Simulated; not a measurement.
# Varying the input for CaMnO$_{3}$

All trials start from this input:

```yaml
crystal:
  lattice:
    - [3.801716, 0.0, 0.0]
    - [0.0, 3.801716, 0.0]
    - [0.0, 0.0, 3.801716]
  atoms:
    - { symbol: Ca, position: [0.5, 0.5, 0.5] }
    - { symbol: Mn, position: [0.0, 0.0, 0.0], spin: 4.0 }
    - { symbol: O, position: [0.5, 0.0, 0.0] }
    - { symbol: O, position: [0.0, 0.5, 0.0] }
    - { symbol: O, position: [0.0, 0.0, 0.5] }
basis:
  ecutwfc: 420
kpoints:
  mp_grid: { grid: [4, 4, 4] }
hamiltonian:
  xc: pbe
scf:
  occupations: { method: gaussian, width: 0.1 }
  lower_state_search: "off"
output:
  forces: true
  stress: true
  eigenvalues: true
  populations: true
magnetization:
  spin_polarized: true
```

Command:

```bash
dft run input.yaml --threads 1 --pin off --max-ram 1331MiB --backend cpu --events-out ev --progress --plain --runs-dir out
```

The run converges in 12 SCF iterations on 10 irreducible k-points: pressure -4.11 GPa, no gap, cell moment 3.04 μB.

The inputs are trials, many of them unsound on purpose. Their numbers show the effect of the settings and aren't properties of the material. Each trial's input is given as a difference from the reference's; energies are extrapolated to zero smearing where there is one, and pressure is positive in compression. Charged cells sit in a uniform background, and their pressures hang on that convention.

**Question.** Trial 1:

```diff
 crystal:
   atoms:
-    - { symbol: Mn, position: [0.0, 0.0, 0.0], spin: 4.0 }
+    - { symbol: Mn, position: [0.0, 0.0, 0.0], spin: 2.64 }
 hamiltonian:
-  xc: pbe
+  xc: rpbe
```

What happens?

**Answer.** The run converges in 15 SCF iterations on 10 irreducible k-points: pressure 1.10 GPa, no gap, cell moment 3.06 μB.

**Question.** Trial 2:

```diff
 crystal:
   atoms:
-    - { symbol: Mn, position: [0.0, 0.0, 0.0], spin: 4.0 }
+    - { symbol: Mn, position: [0.0, 0.0, 0.0], spin: 2.64 }
+total_charge: 1
 kpoints:
-  mp_grid: { grid: [4, 4, 4] }
+  mp_grid: { kspacing: 0.38 }
```

What happens?

**Answer.** The run converges in 46 SCF iterations on 10 irreducible k-points: pressure 5.36 GPa (with the neutralising background of the charged cell), no gap, cell moment 2.05 μB.

**Question.** Trial 3:

```diff
 crystal:
   atoms:
-    - { symbol: Mn, position: [0.0, 0.0, 0.0], spin: 4.0 }
+    - { symbol: Mn, position: [0.0, 0.0, 0.0], spin: 2.64 }
 hamiltonian:
-  xc: pbe
+  xc: pw92
```

What does the program give?

**Answer.** The run converges in 17 SCF iterations on 10 irreducible k-points: pressure -17.11 GPa, no gap, cell moment 3.00 μB.

**Question.** Trial 4:

```diff
 crystal:
   atoms:
-    - { symbol: Mn, position: [0.0, 0.0, 0.0], spin: 4.0 }
+    - { symbol: Mn, position: [0.0, 0.0, 0.0], spin: 2.64 }
 hamiltonian:
+  hubbard:
+    sites: [{ species: Mn, l: d, u_eff: 2.2 }]
+    projectors: ortho-atomic
```

What does the program give?

**Answer.** The run converges in 16 SCF iterations on 10 irreducible k-points: pressure -1.84 GPa, no gap, cell moment 3.34 μB. It warns that the count of filled bands differs between k-points. Under a U the state reached may not be the lowest.

**Question.** Trial 5 (origin moved):

```diff
 crystal:
   atoms:
-    - { symbol: Ca, position: [0.5, 0.5, 0.5] }
-    - { symbol: Mn, position: [0.0, 0.0, 0.0], spin: 4.0 }
-    - { symbol: O, position: [0.5, 0.0, 0.0] }
-    - { symbol: O, position: [0.0, 0.5, 0.0] }
-    - { symbol: O, position: [0.0, 0.0, 0.5] }
+    - { symbol: Ca, position: [0.765, 0.648, 1.094] }
+    - { symbol: Mn, position: [0.265, 0.148, 0.594], spin: 2.64 }
+    - { symbol: O, position: [0.765, 0.148, 0.594] }
+    - { symbol: O, position: [0.265, 0.648, 0.594] }
+    - { symbol: O, position: [0.265, 0.148, 1.094] }
 hamiltonian:
+  hubbard: { sites: [{ species: Mn, l: d, u_eff: 1.1 }] }
 scf:
-  occupations: { method: gaussian, width: 0.1 }
+  occupations: { method: fermi_dirac, width: "3000 K" }
```

What does the program give?

**Answer.** The run converges in 15 SCF iterations on 10 irreducible k-points: pressure -2.02 GPa, no gap, cell moment 3.11 μB. It warns that the count of filled bands differs between k-points.

**Question.** Trial 6:

```diff
 crystal:
   atoms:
-    - { symbol: Mn, position: [0.0, 0.0, 0.0], spin: 4.0 }
+    - { symbol: Mn, position: [0.0, 0.0, 0.0], spin: 2.64 }
 hamiltonian:
+  pseudopotentials: { kind: paw, source: dft }
```

What happens?

**Answer.** The run converges in 14 SCF iterations on 10 irreducible k-points: pressure -0.42 GPa (unreliable at so low a cutoff), no gap, cell moment 3.03 μB. It warns that the cutoff lies under the recommended one, 930 eV for these potentials.

Time and hardware: 7 timed runs behind this (inputs of 5 atoms) took 4.1 to 33 s of wall time each (median 6.8 s), on one thread (processor not recorded). Of these: PBE single point (3 runs), 4.1 to 33 s each; RPBE single point, 6.7 s; PBE+U single point (2 runs), 7.5 to 11 s each. This isn't a like-for-like benchmark. The program was a development build.
